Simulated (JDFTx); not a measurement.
# GaAs (F-43m) in JDFTx: a series of runs

One crystal, GaAs, is run at these levels: RPBE; tasks: equation of state.

Program: JDFTx 1.7.0 (patched build). These are calculated values, not measurements. Logs are shortened: lines on timing, memory, paths and dates and some standing lists are left out, and cuts for length are marked. The log counts tension as positive stress, the text compression.

## (1) The structure

The structure is cubic, space group F-43m (No. 216). Conventional cell: a = 5.654 Å, b = 5.654 Å, c = 5.654 Å, α = 90.00°, β = 90.00°, γ = 90.00°. As (site symmetry -43m) is surrounded by 4 Ga at 2.45 Å. Ga (site symmetry -43m) has 4 As at 2.45 Å as nearest neighbours.

## (2) Equation of state, RPBE, 21.23 Å³/atom (volume scaled by 0.94)

Input file GaAs.in:

```
lattice Face-Centered Cubic 10.4658437073
coords-type Lattice
ion As     0.7500000000     0.7500000000     0.7500000000 1
ion Ga     0.0000000000     0.0000000000     0.0000000000 1

ion-species pseudo/As.upf
ion-species pseudo/Ga.upf
elec-cutoff 42 336
elec-ex-corr gga-x-rpbe gga-c-pbe
kpoint-folding 8 8 8
elec-smearing Fermi 0.0018374661
elec-n-bands 21
electronic-SCF nIterations 100 energyDiffThreshold 1e-09
electronic-minimize nIterations 30 energyDiffThreshold 1e-7
forces-output-coords Cartesian

dump-name run.$VAR
dump End Ecomponents EigStats BandEigs Kpoints Forces Stress ElecDensity Dtot KEdensity
```

Potentials or basis: PseudoDojo-SR-PBE-0.5-standard.

The run is started by

```
$ jdftx -c 1 -i GaAs.in -o GaAs.out
```

What it wrote:

```text
*************** JDFTx 1.7.0 (patched build) ***************

Input parsed successfully to the following command list (including defaults):
[... the input with its defaults ...]

---------- Setting up symmetries ----------

Found 48 point-group symmetries of the bravais lattice
Found 24 space-group symmetries with basis
Applied RMS atom displacement 0 bohrs to make symmetries exact.

---------- Initializing the Grid ----------
R =
[            0      5.23292      5.23292  ]
[      5.23292            0      5.23292  ]
[      5.23292      5.23292            0  ]
unit cell volume = 286.591
G =
[  -0.600352   0.600352   0.600352  ]
[   0.600352  -0.600352   0.600352  ]
[   0.600352   0.600352  -0.600352  ]
Minimum fftbox size, Smin = [  64  64  64  ]
Chosen fftbox size, S = [  64  64  64  ]

---------- Initializing tighter grid for wavefunction operations ----------
R =
[            0      5.23292      5.23292  ]
[      5.23292            0      5.23292  ]
[      5.23292      5.23292            0  ]
unit cell volume = 286.591
G =
[  -0.600352   0.600352   0.600352  ]
[   0.600352  -0.600352   0.600352  ]
[   0.600352   0.600352  -0.600352  ]
Minimum fftbox size, Smin = [  44  44  44  ]
Chosen fftbox size, S = [  48  48  48  ]

---------- Exchange Correlation functional ----------
Initialized LibXC exchange functional 'Hammer, Hansen, and Norskov'
Initialized LibXC correlation functional 'Perdew, Burke & Ernzerhof'

---------- Setting up pseudopotentials ----------
Width of ionic core gaussian charges (only for fluid interactions / plotting) set to 0

Reading pseudopotential file 'pseudo/As.upf':
  'As' pseudopotential, 'PBE' functional
  Generated using ONCVPSP code by D. R. Hamann
  15 valence electrons, 3 orbitals, 6 projectors, 1001 radial grid points, with lMax = 2
    3D    l: 2   occupation: 10.0   eigenvalue: -1.493697
    4S    l: 0   occupation:  2.0   eigenvalue: -0.532653
    4P    l: 1   occupation:  3.0   eigenvalue: -0.190913
  Core radius for overlap checks: 1.74 bohrs.

Reading pseudopotential file 'pseudo/Ga.upf':
  'Ga' pseudopotential, 'PBE' functional
  Generated using ONCVPSP code by D. R. Hamann
  13 valence electrons, 3 orbitals, 6 projectors, 1001 radial grid points, with lMax = 2
    3D    l: 2   occupation: 10.0   eigenvalue: -0.703915
    4S    l: 0   occupation:  2.0   eigenvalue: -0.328859
    4P    l: 1   occupation:  1.0   eigenvalue: -0.094784
  Core radius for overlap checks: 1.84 bohrs.

Initialized 2 species with 2 total atoms.

Folded 1 k-points by 8x8x8 to 512 k-points.

---------- Setting up k-points, bands, fillings ----------
Adding inversion symmetry to k-mesh for non-inversion-symmetric unit cell.
Reduced to 29 k-points under symmetry.
Computing the number of bands and number of electrons
Calculating initial fillings.
nElectrons:  28.000000   nBands: 21   nStates: 29

----- Setting up reduced wavefunction bases (one per k-point) -----
average nbasis = 3726.990 , ideal nbasis = 3725.896

---------- Setting up ewald sum ----------
Optimum gaussian width for ewald sums = 2.376703 bohr.
Real space sum over 1331 unit cells with max indices [  5  5  5  ]
Reciprocal space sum over 2197 terms with max indices [  6  6  6  ]

---------- Allocating electronic variables ----------
Initializing wave functions:  linear combination of atomic orbitals
Note: number of bands (21) exceeds available atomic orbitals (18)
As pseudo-atom occupations:   s ( 2 )  p ( 3 )  d ( 10 )
Ga pseudo-atom occupations:   s ( 2 )  p ( 1 )  d ( 10 )
	FillingsUpdate:  mu: +0.395514379  nElectrons: 28.000000
LCAOMinimize: Iter:   0  F: -163.0245450203824760  |grad|_K:  1.143e-03  alpha:  1.000e+00
	FillingsUpdate:  mu: +0.389078563  nElectrons: 28.000000
LCAOMinimize: Iter:   1  F: -163.0290289093051115  |grad|_K:  3.322e-05  alpha:  5.284e-01  linmin: -6.114e-02  cgtest:  2.391e-01
LCAOMinimize: Encountered beta<0, resetting CG.
	FillingsUpdate:  mu: +0.389198309  nElectrons: 28.000000
LCAOMinimize: Iter:   2  F: -163.0290354911673489  |grad|_K:  4.941e-06  alpha:  9.302e-01  linmin: -3.557e-03  cgtest:  4.310e-02
	FillingsUpdate:  mu: +0.389224986  nElectrons: 28.000000
LCAOMinimize: Iter:   3  F: -163.0290355871330519  |grad|_K:  1.080e-06  alpha:  6.120e-01  linmin:  3.952e-06  cgtest: -2.098e-02
	FillingsUpdate:  mu: +0.389218993  nElectrons: 28.000000
LCAOMinimize: Iter:   4  F: -163.0290355934297111  |grad|_K:  2.722e-08  alpha:  8.440e-01  linmin: -1.250e-03  cgtest:  1.667e-02
LCAOMinimize: Converged (|Delta F|<1.000000e-06 for 2 iters).

-------- Electronic minimization -----------
Will mix electronic density at each iteration.
	FillingsUpdate:  mu: +0.389218993  nElectrons: 28.000000
	FillingsUpdate:  mu: +0.377140783  nElectrons: 28.000000
SCF: Cycle:  0   F: -163.073136114084690   dF: -4.410e-02   |Residual|: 4.585e-02   |deigs|: 2.016e-01
	FillingsUpdate:  mu: +0.379112786  nElectrons: 28.000000
SCF: Cycle:  1   F: -163.074215185252513   dF: -1.079e-03   |Residual|: 2.636e-02   |deigs|: 7.411e-03
	FillingsUpdate:  mu: +0.382934093  nElectrons: 28.000000
SCF: Cycle:  2   F: -163.074372462779905   dF: -1.573e-04   |Residual|: 3.979e-03   |deigs|: 5.470e-03
	FillingsUpdate:  mu: +0.383404687  nElectrons: 28.000000
SCF: Cycle:  3   F: -163.074389378286185   dF: -1.692e-05   |Residual|: 1.987e-03   |deigs|: 1.071e-03
	FillingsUpdate:  mu: +0.383959422  nElectrons: 28.000000
SCF: Cycle:  4   F: -163.074394183577851   dF: -4.805e-06   |Residual|: 7.274e-04   |deigs|: 6.478e-04
	FillingsUpdate:  mu: +0.384056750  nElectrons: 28.000000
SCF: Cycle:  5   F: -163.074395345961022   dF: -1.162e-06   |Residual|: 2.234e-04   |deigs|: 2.140e-04
	FillingsUpdate:  mu: +0.384130578  nElectrons: 28.000000
SCF: Cycle:  6   F: -163.074395570065292   dF: -2.241e-07   |Residual|: 6.848e-05   |deigs|: 1.134e-04
	FillingsUpdate:  mu: +0.384140668  nElectrons: 28.000000
SCF: Cycle:  7   F: -163.074395614295213   dF: -4.423e-08   |Residual|: 1.916e-05   |deigs|: 8.228e-05
	FillingsUpdate:  mu: +0.384140917  nElectrons: 28.000000
SCF: Cycle:  8   F: -163.074395629476271   dF: -1.518e-08   |Residual|: 1.004e-05   |deigs|: 8.373e-05
	FillingsUpdate:  mu: +0.384140876  nElectrons: 28.000000
SCF: Cycle:  9   F: -163.074395634826999   dF: -5.351e-09   |Residual|: 3.658e-06   |deigs|: 7.962e-05
	FillingsUpdate:  mu: +0.384141471  nElectrons: 28.000000
SCF: Cycle: 10   F: -163.074395636951266   dF: -2.124e-09   |Residual|: 1.944e-06   |deigs|: 8.659e-05
	FillingsUpdate:  mu: +0.384141353  nElectrons: 28.000000
SCF: Cycle: 11   F: -163.074395637802212   dF: -8.509e-10   |Residual|: 9.962e-07   |deigs|: 9.510e-05
	FillingsUpdate:  mu: +0.384141332  nElectrons: 28.000000
SCF: Cycle: 12   F: -163.074395638185621   dF: -3.834e-10   |Residual|: 3.975e-07   |deigs|: 9.442e-05
SCF: Converged (|Delta E|<1.000000e-09 for 2 iters).

Setting wave functions to eigenvectors of Hamiltonian

# Stress tensor in Cartesian coordinates [Eh/a0^3]:
[  -0.00039331            0            0  ]
[            0  -0.00039331            0  ]
[            0            0  -0.00039331  ]

# Ionic positions in lattice coordinates:
ion As   0.750000000000000   0.750000000000000   0.750000000000000 1
ion Ga   0.000000000000000   0.000000000000000   0.000000000000000 1

# Forces in Cartesian coordinates:
force As  -0.000000000000000  -0.000000000000000   0.000000000000000 1
force Ga   0.000000000000000  -0.000000000000000   0.000000000000000 1

# Energy components:
   Eewald =     -101.2431842467521079
       EH =       56.1722239730068011
     Eloc =     -141.2682215629861844
      Enl =      -90.7201487910586764
      Exc =      -44.9071936243521179
 Exc_core =       19.6096312356602454
       KE =      139.2824973817654950
-------------------------------------
     Etot =     -163.0743956347164954
       TS =        0.0000000034691266
-------------------------------------
        F =     -163.0743956381856208

IonicMinimize: Iter:   0  F: -163.074395638185621  |grad|_K:  7.944e-36
IonicMinimize: Converged (|grad|_K<1.000000e-04).

#--- Lowdin population analysis ---
# oxidation-state As -0.024
# oxidation-state Ga +0.065

Dumping 'run.eigStats' ...
	eMin: -0.940507 at state 20 ( [ +0.000000 +0.500000 +0.500000 ] spin 0 )
	HOMO: +0.362004 at state 0 ( [ +0.000000 +0.000000 +0.000000 ] spin 0 )
	mu  : +0.384141
	LUMO: +0.404854 at state 0 ( [ +0.000000 +0.000000 +0.000000 ] spin 0 )
	eMax: +0.914634 at state 19 ( [ +0.000000 +0.375000 -0.375000 ] spin 0 )
	HOMO-LUMO gap: +0.042850
	Optical gap  : +0.042850 at state 0 ( [ +0.000000 +0.000000 +0.000000 ] spin 0 )
Done!
[note: mu as printed may lie anywhere between the filled and the empty levels]
```

Wall time 78 s (1 thread of Intel Xeon Platinum 8375C at 2.90GHz (Ice Lake), shared host); peak memory 0.17 GiB.

What came out:

```
Free energy            : -4437.4804 eV
Pressure               : 11.6 GPa
Band gap on the k mesh : 1.17 eV, direct
```

Caveat: the potentials were made for another functional, which shifts forces and pressure.

## (3) Equation of state, RPBE, 21.69 Å³/atom (volume scaled by 0.96)

Edit GaAs.in of step 2 so:

```diff
@@ -1,2 +1,2 @@
-lattice Face-Centered Cubic 10.4658437073
+lattice Face-Centered Cubic 10.5395492604
 coords-type Lattice
@@ -17,2 +17,2 @@
 dump-name run.$VAR
-dump End Ecomponents EigStats BandEigs Kpoints Forces Stress ElecDensity Dtot KEdensity
+dump End Ecomponents EigStats BandEigs Kpoints Forces Stress
```

Potentials or basis: PseudoDojo-SR-PBE-0.5-standard.

The run is started by

```
$ jdftx -c 1 -i GaAs.in -o GaAs.out
```

Run time: 75 s. Hardware: 1 thread of Intel Xeon Platinum 8375C at 2.90GHz (Ice Lake), shared host; peak memory 0.17 GiB.

Results (log left out):

```yaml
Free_energy: -4437.5396 eV
Pressure: 9.5 GPa
Band_gap_on_the_k_mesh: 1.00 eV, direct
```

Caveat: the potentials were made for another functional, which shifts forces and pressure.

## (4) Equation of state, RPBE, 22.14 Å³/atom (volume scaled by 0.98)

Edit GaAs.in of step 3 so:

```diff
@@ -1,2 +1,2 @@
-lattice Face-Centered Cubic 10.5395492604
+lattice Face-Centered Cubic 10.6122381042
 coords-type Lattice
```

The run is started by

```
$ jdftx -c 1 -i GaAs.in -o GaAs.out
```

It took 78 s on 1 thread of Intel Xeon Platinum 8375C at 2.90GHz (Ice Lake), shared host; peak memory 0.17 GiB.

Results (log left out):

* Free energy: -4437.5874 eV
* Pressure: 7.5 GPa
* Band gap on the k mesh: 0.84 eV, direct

Caveat: the potentials were made for another functional, which shifts forces and pressure.

## (5) Equation of state, RPBE, 22.59 Å³/atom

Edit GaAs.in of step 4 so:

```diff
@@ -1,2 +1,2 @@
-lattice Face-Centered Cubic 10.6122381042
+lattice Face-Centered Cubic 10.6839445908
 coords-type Lattice
```

The run is started by

```
$ jdftx -c 1 -i GaAs.in -o GaAs.out
```

It took 79 s on 1 thread of Intel Xeon Platinum 8375C at 2.90GHz (Ice Lake), shared host; peak memory 0.17 GiB.

The run converged. Its results:

```
Free energy            : -4437.6251 eV
Pressure               : 5.8 GPa
Band gap on the k mesh : 0.69 eV, direct
```

Caveat: the potentials were made for another functional, which shifts forces and pressure.

## (6) Equation of state, RPBE, 23.04 Å³/atom (volume scaled by 1.02)

Edit GaAs.in of step 5 so:

```diff
@@ -1,2 +1,2 @@
-lattice Face-Centered Cubic 10.6839445908
+lattice Face-Centered Cubic 10.7547012527
 coords-type Lattice
```

Potentials or basis: PseudoDojo-SR-PBE-0.5-standard.

The run is started by

```
$ jdftx -c 1 -i GaAs.in -o GaAs.out
```

It took 77 s on 1 thread of Intel Xeon Platinum 8375C at 2.90GHz (Ice Lake), shared host; peak memory 0.17 GiB.

It converged, with:

```
Free energy            : -4437.6536 eV
Pressure               : 4.3 GPa
Band gap on the k mesh : 0.54 eV, direct
```

Caveat: the potentials were made for another functional, which shifts forces and pressure.

## (7) Equation of state, RPBE, 23.49 Å³/atom (volume scaled by 1.04)

Edit GaAs.in of step 6 so:

```diff
@@ -1,2 +1,2 @@
-lattice Face-Centered Cubic 10.7547012527
+lattice Face-Centered Cubic 10.8245389321
 coords-type Lattice
```

The run is started by

```
$ jdftx -c 1 -i GaAs.in -o GaAs.out
```

Run time: 76 s. Hardware: 1 thread of Intel Xeon Platinum 8375C at 2.90GHz (Ice Lake), shared host; peak memory 0.18 GiB.

It converged, with:

| Property | Result |
| --- | --- |
| Free energy | -4437.6737 eV |
| Pressure | 2.9 GPa |
| Band gap on the k mesh | 0.40 eV, direct |

Caveat: the potentials were made for another functional, which shifts forces and pressure.

## (8) Equation of state, RPBE, 23.94 Å³/atom (volume scaled by 1.06)

Edit GaAs.in of step 7 so:

```diff
@@ -1,2 +1,2 @@
-lattice Face-Centered Cubic 10.8245389321
+lattice Face-Centered Cubic 10.8934868990
 coords-type Lattice
```

The run is started by

```
$ jdftx -c 1 -i GaAs.in -o GaAs.out
```

Run time: 77 s. Hardware: 1 thread of Intel Xeon Platinum 8375C at 2.90GHz (Ice Lake), shared host; peak memory 0.17 GiB.

The run converged. Its results:

```
Free energy            : -4437.6864 eV
Pressure               : 1.6 GPa
Band gap on the k mesh : 0.26 eV, direct
```

Caveat: the potentials were made for another functional, which shifts forces and pressure.

## (9) Equation of state, RPBE

Potentials or basis: PseudoDojo-SR-PBE-0.5-standard.

No new run: the results of the series are fitted here.

Results:

```yaml
Equilibrium_volume: "24.61 Å³/atom (rough: see the caveat)"
Bulk_modulus: 56 GPa (rough)
```

Energy against volume, from the lowest point:
```tsv
volume (Å³/atom)	energy (meV/atom)
21.234	103.03
21.686	73.42
22.138	49.49
22.590	30.66
23.041	16.43
23.493	6.37
23.945	0.00
```

Caveat: the minimum lies near or beyond the end of the volumes run; the potentials were made for another functional, which shifts forces and pressure.
